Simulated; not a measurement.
# CdO: properties at the relaxed cell, part 3 of 4

This session takes CdO and sets out to fit an equation of state.

DFT PBE, scalar-relativistic, plane waves, PAW. Earlier steps stand in the parts before.

### Step 8. Volume × 0.91

input.yaml

```yaml
crystal:
  lattice:
    - [3.5712280072, 0.0, 0.0]
    - [-1.7856140036, 3.092774177, 0.0]
    - [0.0, 0.0, 5.5701245785]
  atoms:
    - { symbol: Cd, position: [0.6666666667, 0.3333333333, 0.4972196303] }
    - { symbol: Cd, position: [0.3333333333, 0.6666666667, 0.9972196303] }
    - { symbol: O, position: [0.6666666667, 0.3333333333, 0.8876803697] }
    - { symbol: O, position: [0.3333333333, 0.6666666667, 0.3876803697] }
basis:
  ecutwfc: 420
kpoints:
  mp_grid: { grid: [15, 15, 8] }
hamiltonian:
  xc: pbe
scf:
  occupations: { method: gaussian, width: 0.1 }
output:
  forces: true
  stress: true
  eigenvalues: true
relax:
  adjacent_minimum: "off"
  f_tol: 0.01
  max_steps: 30
  cell: { stress_tol: 0.1, fix: [volume] }
```

Launch:

```
> dft run input.yaml --threads 1 --pin off --max-ram 2560MiB --backend cpu --events-out ev --progress --plain --runs-dir out
```

What it wrote:

```text
Warning: RAYON_NUM_THREADS=1 ignored (pool sized by the plan → 1); use --threads N
Engine: dft, aarch64-unknown-linux-gnu
Pseudopotentials: kind: paw
Pseudopotential: Cd, paw, valence charge 20, recommended cutoff 420 eV (normal), Cd.paw
Pseudopotential: O, paw, valence charge 6, recommended cutoff 420 eV (normal), O.paw
Functional definition: PBE
  parameter kappa = 0.804
  parameter beta = 0.06672455060314922
  exchange = pbe_x(kappa = kappa, mu = beta*pi^2/3)
  correlation = pbe_c(beta = beta)
Crystal: 4 atoms, lattice volume = 61.522 Å³
Basis set: ecut = 420 eV, 1177 PW (Γ), exchange–correlation on 48×48×80 points (8 copies of the dense FFT grid, shifted against one another)
Bands: 32, of which v1, the nominal top of the filled ones, is band 26 counted from 1 (25 counted from 0)
Symmetry: 12 space group operations
Space group: P63mc (ITA 186), of the structure as read, at distance tolerance 3.9e-5 Å
k-points: 135 of 1800 (time reversal used)
Non-local potential: Cd, projectors of the file, l = 0: 3, l = 1: 2, l = 2: 2, l = 3: 1
Non-local potential: O, projectors of the file, l = 0: 2, l = 1: 2, l = 2: 1
PAW form: soft (Blöchl's): semilocal exchange-correlation on the pseudo side does not see the compensation charge
PAW one-centre angular grid: Cd, 590 points (default); XC on 64 Gauss nodes
PAW one-centre angular grid: O, 110 points (default); XC on 64 Gauss nodes
Initial density: superposition of atomic densities (neutral atoms: chi_scale 0, normalization atom), corrected by the library's trained network
Initial wavefunctions: pseudopotential atomic-orbital guess
Functional: x = pbe(κ = 0.804, μ = 0.2195149727645171), c = pbe(β = 0.06672455060314922)
SCF iter   1: F=—  HF=-17642.683656 eV  |F-HF|=—  |Δ(HF+E_count)|=         —  Δρ=1.71e-3  dr2=1.07e-3  ethr=1.77e-3  ⟨swp⟩=5.3  Hψ=15594  notcnv=0  defer=15
preconditioner: auto → Resta (q_TF=auto, 2.653 Å⁻¹)  ε∞=5.3  [insulator: Δε(μ)=0.393 eV  Ē_g=13.703 eV  σ=0.100 eV  W_gap=0.89  n_scr=22 (ndim 8)  ℏωp=28.4 eV  f_vac=0.110  D(μ)=0.03/eV (n_scr^D=0)  ε∞_Penn≈5.3]
SCF iter   2: F=—  HF=-17642.685651 eV  |F-HF|=—  |Δ(HF+E_count)|=   2.00e-3  Δρ=6.72e-4  dr2=1.88e-4  ethr=2.06e-6  ⟨swp⟩=2.0  Hψ=7831  notcnv=0  defer=21
SCF iter   3: F=—  HF=-17642.685694 eV  |F-HF|=—  |Δ(HF+E_count)|=   4.24e-5  Δρ=3.28e-4  dr2=3.57e-5  ethr=3.61e-7  ⟨swp⟩=2.0  Hψ=5375  notcnv=0  defer=21
SCF iter   4: F=—  HF=-17642.685683 eV  |F-HF|=—  |Δ(HF+E_count)|=   1.05e-5  Δρ=8.47e-5  dr2=4.10e-6  ethr=6.86e-8  ⟨swp⟩=2.0  Hψ=6492  notcnv=0  defer=21
SCF iter   5: F=—  HF=-17642.685685 eV  |F-HF|=—  |Δ(HF+E_count)|=   1.71e-6  Δρ=2.29e-5  dr2=3.15e-7  ethr=7.89e-9  ⟨swp⟩=2.0  Hψ=6201  notcnv=0  defer=21
SCF iter   6: F=-17642.685685 eV  HF=-17642.685685 eV  |F-HF|=2.84e-8  |Δ(HF+E_count)|=   1.98e-7  Δρ=1.23e-5  dr2=6.48e-8  ethr=1.92e-10  ⟨swp⟩=7.3  Hψ=17958  notcnv=0
SCF 1 converged in 6 iterations: F = -17642.685685 eV  dr2 = 6.48e-8
relax step   1: F+E_penalty+E_count = -17642.68568526 eV  Δ(F+E_penalty+E_count) = +0.000e0 eV  max|allowed force component| = 3.357e-2 eV/Å  Δτ_max = 0.0000 Å  P = +10.748 GPa  Ω = 61.522 Å³  fix = [volume]  reactions: volume +10.748 GPa  (6 SCF iters, dr2 threshold 1.00e-7 eV, accepted)
Initial density: handed on by an earlier stage of this run
Initial wavefunctions: those handed on with the density
iter 1 solved again at ethr=6.24e-7 eV; its pass at ethr=3.10e-3 eV (dr2=3.25e-4 eV) is discarded
SCF iter   1: F=—  HF=-17642.687896 eV  |F-HF|=—  |Δ(HF+E_count)|=         —  Δρ=1.04e-3  dr2=3.27e-4  ethr=6.24e-7  ⟨swp⟩=2.0  Hψ=22111  notcnv=0
preconditioner: auto → Resta (q_TF=auto, 2.653 Å⁻¹)  ε∞=5.3  [insulator: Δε(μ)=0.389 eV  Ē_g=13.696 eV  σ=0.100 eV  W_gap=0.89  n_scr=22 (ndim 8)  ℏωp=28.4 eV  f_vac=0.109  D(μ)=0.03/eV (n_scr^D=0)  ε∞_Penn≈5.3]
SCF iter   2: F=—  HF=-17642.687731 eV  |F-HF|=—  |Δ(HF+E_count)|=   1.65e-4  Δρ=5.29e-4  dr2=8.15e-5  ethr=6.24e-7  ⟨swp⟩=2.0  Hψ=6373  notcnv=0
SCF iter   3: F=—  HF=-17642.687720 eV  |F-HF|=—  |Δ(HF+E_count)|=   1.10e-5  Δρ=1.10e-4  dr2=5.50e-6  ethr=1.57e-7  ⟨swp⟩=2.0  Hψ=6179  notcnv=0
SCF iter   4: F=—  HF=-17642.687720 eV  |F-HF|=—  |Δ(HF+E_count)|=   3.67e-7  Δρ=5.32e-5  dr2=1.55e-6  ethr=1.06e-8  ⟨swp⟩=2.0  Hψ=6751  notcnv=0
SCF iter   5: F=-17642.687721 eV  HF=-17642.687721 eV  |F-HF|=7.81e-9  |Δ(HF+E_count)|=   9.54e-8  Δρ=2.20e-5  dr2=2.70e-7  ethr=7.69e-10  ⟨swp⟩=2.8  Hψ=14316  notcnv=0
SCF 2 converged in 5 iterations: F = -17642.687721 eV  dr2 = 2.70e-7
relax step   2: F+E_penalty+E_count = -17642.68772058 eV  Δ(F+E_penalty+E_count) = -2.035e-3 eV  max|allowed force component| = 6.092e-2 eV/Å  Δτ_max = 0.0056 Å  P = +10.644 GPa  Ω = 61.522 Å³  energy of the carried Pulay correction = -1.381e-16 eV  fix = [volume]  reactions: volume +10.644 GPa  (5 SCF iters, dr2 threshold 4.00e-7 eV, accepted)
Basis set: ecut = 420 eV, 1193 PW (Γ), exchange–correlation on 48×48×80 points (8 copies of the dense FFT grid, shifted against one another)
iter 1 solved again at ethr=6.10e-5 eV; its pass at ethr=3.10e-3 eV (dr2=3.17e-2 eV) is discarded
SCF iter   1: F=—  HF=-17642.709934 eV  |F-HF|=—  |Δ(HF+E_count)|=         —  Δρ=1.03e-2  dr2=3.28e-2  ethr=6.10e-5  ⟨swp⟩=1.2  Hψ=21530  notcnv=0
preconditioner: auto → Resta (q_TF=auto, 2.653 Å⁻¹)  ε∞=5.3  [insulator: Δε(μ)=0.398 eV  Ē_g=13.655 eV  σ=0.100 eV  W_gap=0.89  n_scr=22 (ndim 8)  ℏωp=28.4 eV  f_vac=0.121  D(μ)=0.03/eV (n_scr^D=0)  ε∞_Penn≈5.3]
SCF iter   2: F=—  HF=-17642.702830 eV  |F-HF|=—  |Δ(HF+E_count)|=   7.10e-3  Δρ=5.18e-3  dr2=7.74e-3  ethr=6.10e-5  ⟨swp⟩=2.0  Hψ=6481  notcnv=0
SCF iter   3: F=—  HF=-17642.701806 eV  |F-HF|=—  |Δ(HF+E_count)|=   1.02e-3  Δρ=1.63e-3  dr2=1.14e-3  ethr=1.49e-5  ⟨swp⟩=2.0  Hψ=6453  notcnv=0
SCF iter   4: F=—  HF=-17642.701692 eV  |F-HF|=—  |Δ(HF+E_count)|=   1.14e-4  Δρ=5.00e-4  dr2=1.22e-4  ethr=2.20e-6  ⟨swp⟩=2.0  Hψ=6652  notcnv=0
SCF iter   5: F=—  HF=-17642.701677 eV  |F-HF|=—  |Δ(HF+E_count)|=   1.45e-5  Δρ=9.81e-5  dr2=7.13e-6  ethr=2.35e-7  ⟨swp⟩=2.2  Hψ=5397  notcnv=0
SCF iter   6: F=—  HF=-17642.701682 eV  |F-HF|=—  |Δ(HF+E_count)|=   4.52e-6  Δρ=2.71e-5  dr2=3.49e-7  ethr=1.37e-8  ⟨swp⟩=2.1  Hψ=6441  notcnv=0
SCF iter   7: F=-17642.701682 eV  HF=-17642.701682 eV  |F-HF|=4.01e-8  |Δ(HF+E_count)|=   2.18e-7  Δρ=8.78e-6  dr2=4.12e-8  ethr=4.46e-10  ⟨swp⟩=5.0  Hψ=17092  notcnv=0
SCF 3 converged in 7 iterations: F = -17642.701682 eV  dr2 = 4.12e-8
relax step   3: F+E_penalty+E_count = -17642.70168193 eV  Δ(F+E_penalty+E_count) = -1.396e-2 eV  max|allowed force component| = 2.445e-1 eV/Å  Δτ_max = 0.0601 Å  P = +9.031 GPa  Ω = 61.522 Å³  energy of the carried Pulay correction = +1.585e-14 eV  fix = [volume]  reactions: volume +9.031 GPa  (7 SCF iters, dr2 threshold 2.32e-7 eV, accepted)
[... 11 lines left out ...]
relax step   4: F+E_penalty+E_count = -17642.76706455 eV  Δ(F+E_penalty+E_count) = -6.538e-2 eV  max|allowed force component| = 1.299e-1 eV/Å  Δτ_max = 0.1212 Å  P = +5.415 GPa  Ω = 61.522 Å³  energy of the carried Pulay correction = -2.761e-17 eV  fix = [volume]  reactions: volume +5.415 GPa  (7 SCF iters, dr2 threshold 4.00e-7 eV, accepted)
[... 11 lines left out ...]
relax step   5: F+E_penalty+E_count = -17642.82030636 eV  Δ(F+E_penalty+E_count) = -5.324e-2 eV  max|allowed force component| = 2.465e-2 eV/Å  Δτ_max = 0.1237 Å  P = +2.974 GPa  Ω = 61.522 Å³  energy of the carried Pulay correction = -1.933e-16 eV  fix = [volume]  reactions: volume +2.974 GPa  (7 SCF iters, dr2 threshold 4.00e-7 eV, accepted)
[... 8 lines left out ...]
relax step   6: F+E_penalty+E_count = -17642.82412982 eV  Δ(F+E_penalty+E_count) = -3.823e-3 eV  max|allowed force component| = 2.278e-3 eV/Å  Δτ_max = 0.0050 Å  P = +3.136 GPa  Ω = 61.522 Å³  energy of the carried Pulay correction = -8.284e-17 eV  fix = [volume]  reactions: volume +3.136 GPa  (5 SCF iters, dr2 threshold 4.00e-7 eV, accepted)
[... 13 lines left out ...]
relax step   7: F+E_penalty+E_count = -17642.85571067 eV  Δ(F+E_penalty+E_count) = -3.158e-2 eV  max|allowed force component| = 2.285e-3 eV/Å  Δτ_max = 0.0000 Å  P = +3.806 GPa  Ω = 61.522 Å³  fix = [volume]  reactions: volume +3.806 GPa  stress off target by 7.71e-1 GPa on what of the cell is left free  SCF on the basis re-selected at this cell (its energy is not comparable with the rows above)  (8 SCF iters)
[... 9 lines left out ...]
relax step   8: F+E_penalty+E_count = -17642.85761906 eV  Δ(F+E_penalty+E_count) = -1.908e-3 eV  max|allowed force component| = 1.284e-3 eV/Å  Δτ_max = 0.0004 Å  P = +3.755 GPa  Ω = 61.522 Å³  energy of the carried Pulay correction = +6.473e-5 eV  fix = [volume]  reactions: volume +3.755 GPa  (4 SCF iters, dr2 threshold 4.00e-7 eV, accepted)
[... 11 lines left out ...]
relax step   9: F+E_penalty+E_count = -17642.85763958 eV  Δ(F+E_penalty+E_count) = -2.052e-5 eV  max|allowed force component| = 1.318e-3 eV/Å  Δτ_max = 0.0000 Å  P = +3.756 GPa  Ω = 61.522 Å³  fix = [volume]  reactions: volume +3.756 GPa  stress off target by 1.05e-1 GPa on what of the cell is left free  SCF on the basis re-selected at this cell (its energy is not comparable with the rows above)  (7 SCF iters)
basis re-selected at this cell: Δ(F+E_penalty+E_count) = -2.052e-5 eV, ΔP = +0.001 GPa vs the last step (what re-selecting the basis moved, of the pressure what is left beyond the Pulay correction that the steps carried, after the strain that the cell walked since its last selection, with what the two solves' SCF thresholds leave and, on support functions, any second-order correction that the steps lacked; it is no measure of the basis error at this ecutwfc). The dense FFT grid was sized anew with the basis: this SCF ran on 27×27×32 points, the steps before it on 27×27×36, so part of this shift can come from that change (see relax.cell in the input reference). This SCF's stress stands 1.05e-1 GPa from its target on what of the cell is left free (relax.cell.stress_tol is 1.00e-1 GPa) and its largest allowed force component is 1.32e-3 eV/Å (relax.f_tol is 1.00e-2 eV/Å): not within both, so this SCF does not close the relaxation
iter 1 solved again at ethr=1.68e-8 eV; its pass at ethr=3.10e-3 eV (dr2=8.71e-6 eV) is discarded
SCF iter   1: F=—  HF=-17642.857756 eV  |F-HF|=—  |Δ(HF+E_count)|=         —  Δρ=1.19e-4  dr2=2.15e-6  ethr=1.68e-8  ⟨swp⟩=2.0  Hψ=18752  notcnv=0
preconditioner: auto → Resta (q_TF=auto, 2.653 Å⁻¹)  ε∞=5.4  [insulator: Δε(μ)=0.341 eV  Ē_g=13.568 eV  σ=0.100 eV  W_gap=0.95  n_scr=22 (ndim 8)  ℏωp=28.4 eV  f_vac=0.138  D(μ)=0.04/eV (n_scr^D=0)  ε∞_Penn≈5.4]
SCF iter   2: F=—  HF=-17642.857682 eV  |F-HF|=—  |Δ(HF+E_count)|=   7.31e-5  Δρ=5.82e-5  dr2=4.77e-7  ethr=4.14e-9  ⟨swp⟩=2.0  Hψ=7121  notcnv=0
SCF iter   3: F=—  HF=-17642.857682 eV  |F-HF|=—  |Δ(HF+E_count)|=   1.14e-7  Δρ=1.04e-5  dr2=4.93e-8  ethr=9.17e-10  ⟨swp⟩=2.0  Hψ=6622  notcnv=0
SCF iter   4: F=-17642.857682 eV  HF=-17642.857682 eV  |F-HF|=6.05e-9  |Δ(HF+E_count)|=   1.10e-9  Δρ=3.34e-6  dr2=6.55e-9  ethr=5.26e-11  ⟨swp⟩=4.1  Hψ=13564  notcnv=0
SCF 10 converged in 4 iterations: F = -17642.857682 eV  dr2 = 6.55e-9
relax step  10: F+E_penalty+E_count = -17642.85768231 eV  Δ(F+E_penalty+E_count) = -4.274e-5 eV  max|allowed force component| = 3.106e-5 eV/Å  Δτ_max = 0.0003 Å  P = +3.753 GPa  Ω = 61.522 Å³  energy of the carried Pulay correction = +8.263e-6 eV  fix = [volume]  reactions: volume +3.753 GPa  (4 SCF iters, dr2 threshold 2.74e-8 eV, accepted)
Step cancelled. What follows is not a result of the run: it is the report of the last solve that finished, which converged after 4 SCF iterations.
Free energy (F): -17642.857682 eV
Harris-Foulkes:  -17642.857682 eV  (|F-HF|=6.05e-9)
Internal energy: -17642.857491 eV  (E = F + TS)
E sigma→0 (E₀):  -17642.857587 eV
Entropy (-TS):   -0.000191 eV (-0.048 meV/atom)
Fermi energy:    9.914448 eV
--- Per-component energies (eV) ---
  E_band       = -844.959167
  E_kinetic    = 1358.922064
  E_local      = -7121.532735  (includes V_loc(G=0)·N_el)
  E_nonlocal   = 167.204113
  E_hartree    = 3268.610011
  E_xc         = -500.019387
  E_vxc        = -630.235906  (∫ρ·V_xc dr)
  E_paw        = -8485.613941  (= ΣΔE_a)
  E_vpaw       = -1156.542416  (= ΣTr[D̂ρ^β])
  E_aug_tail   = 0.004792  (compensation charges beyond the density's cutoff)
  E_ewald      = -6330.432408
  E_smearing   = -0.000191  (= −TS)
  E_closure    = -0.000000  (closes the sum)
  Σ components = -17642.857682   (vs F -17642.857682, Δ=0.00e0)
--- Forces (eV/Å), atoms counted from 1 ---
  atom   1  Cd     0.00000000     0.00000000    -0.00003070
  atom   2  Cd    -0.00000000     0.00000000    -0.00003070
  atom   3  O      0.00000000     0.00000000     0.00003141
  atom   4  O      0.00000000    -0.00000000     0.00003141
  max |Σ_I F_I| component: 1.42e-6 eV/Å
--- Stress (GPa, compression-positive) ---
        3.317527       0.000000       0.000000
        0.000000       3.317527       0.000000
        0.000000       0.000000       3.286834
  P = ⅓ Tr σ = 3.3073 GPa (33.073 kbar)
--- Band table (eV; the first three rows and the last of 135) ---
  k-point 0: bands = ["-90.4322", "-90.4308", "-51.5334", "-51.5316", "-51.5316", "-51.5258", "-51.5258", "-51.5171", "-7.2165", "-6.6912", "2.7999", "2.7999", "2.8101", "2.8101", "3.2874", "3.2874", "3.6205", "3.8475", "3.8475", "4.3167", "6.0053", "8.6587", "8.8888", "8.8888", "9.5590", "9.5590", "9.6194", "14.1051", "18.1324", "20.0943", "20.0943", "21.2860"]
  k-point 1: bands = ["-90.4322", "-90.4309", "-51.5327", "-51.5314", "-51.5314", "-51.5260", "-51.5260", "-51.5177", "-7.1863", "-6.6989", "2.7609", "2.7609", "2.7868", "2.7868", "3.3472", "3.3472", "3.5367", "3.8478", "3.8478", "4.0457", "6.2750", "8.3114", "8.9295", "8.9295", "9.5494", "9.5494", "10.1885", "14.1303", "18.2132", "20.0385", "20.0385", "21.0804"]
  k-point 2: bands = ["-90.4320", "-90.4310", "-51.5310", "-51.5307", "-51.5307", "-51.5266", "-51.5266", "-51.5195", "-7.1039", "-6.7267", "2.6913", "2.6913", "2.7309", "2.7309", "3.3369", "3.4762", "3.4762", "3.5774", "3.8390", "3.8390", "6.7432", "7.9079", "9.0397", "9.0397", "9.5157", "9.5157", "11.1826", "14.1032", "18.5677", "19.9215", "19.9215", "20.6347"]
  k-point 134: bands = ["-90.4315", "-90.4315", "-51.5344", "-51.5344", "-51.5297", "-51.5297", "-51.5207", "-51.5207", "-6.6983", "-6.6983", "2.7047", "2.7047", "3.2645", "3.2645", "3.2877", "3.2877", "3.4863", "3.4863", "3.9613", "3.9613", "6.2925", "6.2925", "7.3167", "7.3167", "9.7987", "9.7987", "16.6978", "16.6978", "16.9278", "16.9278", "16.9692", "16.9692"]
End of that report.
Error: SIGTERM received: cancelled by the caller after 10 completed ionic steps
```

Wall time 7.1 min (1 thread of Arm Neoverse N1, shared host).

The run hit its time limit, so its numbers aren't used.

### Step 9. Point at V/V0 = 1.10

input.yaml

```yaml
crystal:
  lattice:
    - [3.7764865365, 0.0, 0.0]
    - [-1.8882432683, 3.2705332776, 0.0]
    - [0.0, 0.0, 6.0210949738]
  atoms:
    - { symbol: Cd, position: [0.6666666667, 0.3333333333, 0.50092118] }
    - { symbol: Cd, position: [0.3333333333, 0.6666666667, 1.00092118] }
    - { symbol: O, position: [0.6666666667, 0.3333333333, 0.88397882] }
    - { symbol: O, position: [0.3333333333, 0.6666666667, 0.38397882] }
basis:
  ecutwfc: 420
kpoints:
  mp_grid: { grid: [15, 15, 8] }
hamiltonian:
  xc: pbe
scf:
  occupations: { method: gaussian, width: 0.1 }
output:
  forces: true
  stress: true
  eigenvalues: true
relax:
  adjacent_minimum: "off"
  f_tol: 0.01
  max_steps: 30
  cell: { stress_tol: 0.1, fix: [volume] }
```

Launch:

```
> dft run input.yaml --threads 1 --pin off --max-ram 2560MiB --backend cpu --events-out ev --progress --plain --runs-dir out
```

What it wrote, shortened:

```text
Warning: RAYON_NUM_THREADS=1 ignored (pool sized by the plan → 1); use --threads N
[...]
[... 4 set-up lines as earlier in the session ...]
[...]
Crystal: 4 atoms, lattice volume = 74.367 Å³
[...]
  cell:  # Å, volume = 74.3673 Å³
    - [3.7764865364659888, 2.8867609597687803e-11, 0.0]
    - [-1.8882432682579944, 3.2705332776150207, 0.0]
    - [0.0, 0.0, 6.0210949738]
  atoms:
    - { symbol: Cd, position: [0.6666666666666667, 0.3333333333333333, 0.50092118] }
    - { symbol: Cd, position: [0.33333333333333337, 0.6666666666666667, 1.0009211800000002] }
    - { symbol: O, position: [0.6666666666666667, 0.3333333333333333, 0.8839788200000002] }
    - { symbol: O, position: [0.33333333333333337, 0.6666666666666667, 0.38397882000000005] }
```

It took 99 s on 1 thread of Arm Neoverse N1, shared host; peak memory 0.5 GiB.

Relaxation path:

```csv
step,E - E(step 1) (eV/cell),largest force component (eV/Å),pressure (GPa),volume (Å³)
1,0.0000,0.0092,-7.02,74.37
2,0.0000,0.0092,-7.02,74.37
```

Step 1 is the start. Step 2 repeats the geometry before it on a plane-wave basis chosen anew for that cell, so its energy need not be comparable with the rows above.

|  | before | after | change |
| --- | --- | --- | --- |
| a (Å) | 3.776 | 3.776 | 0.0 % |
| b (Å) | 3.776 | 3.776 | 0.0 % |
| c (Å) | 6.021 | 6.021 | 0.0 % |
| volume (Å³/atom) | 18.59 | 18.59 | 0.0 % |
| shortest distance (Å) | 2.291 | 2.291 | 0.0 % |
| space group (0.01 Å) | P6_3mc | P6_3mc | same |

Forces and stress were held to the start's 12 operations: a distortion of lower symmetry was not tested.

### Step 10. A further run, with the input changed

input.yaml

```yaml
crystal:
  lattice:
    - [3.7764865365, 0.0, 0.0]
    - [-1.8882432683, 3.2705332776, 0.0]
    - [0.0, 0.0, 6.0210949738]
  atoms:
    - { symbol: CDx, position: [0.6666666667, 0.3333333333, 0.50092118] }
    - { symbol: Cd, position: [0.3333333333, 0.6666666667, 1.00092118] }
    - { symbol: O, position: [0.6666666667, 0.3333333333, 0.88397882] }
    - { symbol: O, position: [0.3333333333, 0.6666666667, 0.38397882] }
basis:
  ecutwfc: 420
kpoints:
  mp_grid: { grid: [15, 15, 8] }
hamiltonian:
  xc: pbe
scf:
  occupations: { method: gaussian, width: 0.1 }
  max_iter: 100
output:
  forces: true
  eigenvalues: true
  stress: true
```

Launch:

```
> dft run input.yaml --threads 1 --pin off --max-ram 2560MiB --backend cpu --events-out ev --progress --plain --runs-dir out
```

What it wrote:

```text
Error: YAML parse error: error: line 7 column 17: `CDx` is not an element symbol (H … Og, case-exact)
 --> <input>:7:17
  |
5 |     - [0.0, 0.0, 6.0210949738]
6 |   atoms:
7 |     - { symbol: CDx, position: [0.6666666667, 0.3333333333, 0.50092118] }
  |                 ^ `CDx` is not an element symbol (H … Og, case-exact)
8 |     - { symbol: Cd, position: [0.3333333333, 0.6666666667, 1.00092118] }
9 |     - { symbol: O, position: [0.6666666667, 0.3333333333, 0.88397882] }
  |
```

Run time: 0.02 s. Hardware: 1 thread of Arm Neoverse N1, shared host; peak memory 0.06 GiB.

### Step 11. Why it ended so

The program refused the input before any cycle. Its message: «line 7 column 17: `CDx` is not an element symbol (H … Og, case-exact)»

One of the atoms is labelled with something that isn't a chemical symbol in the accepted spelling.

Fix: write the element's symbol correctly.

(Continued in part 4 of 4.)
